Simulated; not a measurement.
**ZnSe: energy along a strain**

ZnSe, F-43m, a = 5.732 Å. The program: PBE, PAW, 420 eV, Γ-centred 8×8×8 mesh on 2 atoms, Gaussian smearing 0.05 eV; no spin polarisation. Cell vectors (Å): 0.000 2.866 2.866; 2.866 0.000 2.866; 2.866 2.866 0.000. The cell is strained by x per cent times the pattern (0 0 0 0 0 1) in the order xx yy zz yz xz xy (engineering shears), with fractional coordinates held. y is the free energy over the start, V0 = 23.539 Å³/atom. Symmetry makes y even in x.

| x (%) | y (meV/atom) |
| --- | --- |
| -4.00 | ? |
| -2.00 | 1.51 |
| 0.00 | 0.00 |
| 0.50 | 0.10 |
| 1.00 | 0.38 |
| 1.50 | 0.85 |
| 2.50 | 2.36 |
| 3.00 | 3.40 |
| 3.50 | 4.63 |

Q: Fit y = c2 x² + c4 x⁴ to the other rows, get the stiffness along the pattern, and predict the missing energy.

A: Least squares on the rows shown. y = 0.3775 x² + 3.516×10⁻⁵ x⁴. The clamped-ion stiffness p·C·p = 2 × 3.775 eV × 160.2 / 23.539 Å³ = 51 GPa, which is C66 in these axes (C44 of the cubic crystal). At x = -4.00 the fit asked for gives 6.05 meV/atom. The run gave 6.05 meV/atom, the same to the digits shown.

The energy is almost purely harmonic over the whole range, so the stiffness of 51 GPa rests on the quadratic term. The quartic contribution is comparable to the rounding of the tabulated energies even at the largest strain, so neither its size nor its sign is a reliable measure of anharmonicity. The match at -4.00 therefore mainly confirms the parabola.

The resistance to shear comes from the tetrahedral bond network. With the sublattices locked to the cell, this shear lengthens two of the four bonds around each atom and shortens the other two, so bond stretching adds to the cost of bending the angles. In zinc blende, symmetry allows the Zn and Se sublattices to shift against each other along z, which would even out the bond lengths and leave more of the strain to the softer angular forces. The value is thus an upper bound on the relaxed C44 at this level of theory, and a direct comparison with a measured elastic constant would overstate the shear rigidity.

Run times: 9 of the runs behind this (PBE single point; inputs of 2 atoms) took 1.2 to 2.2 s of wall time each (median 2.1 s), on 1 to 2 threads of AMD EPYC 9R45 (Zen 5) or Arm Neoverse V2. Launch command of the longest: `dft run input.yaml --threads 1 --pin off --max-ram 2560MiB --backend cpu --events-out ev --progress --plain --runs-dir out`. The hosts were shared, so the times are rough. The program was a development build.
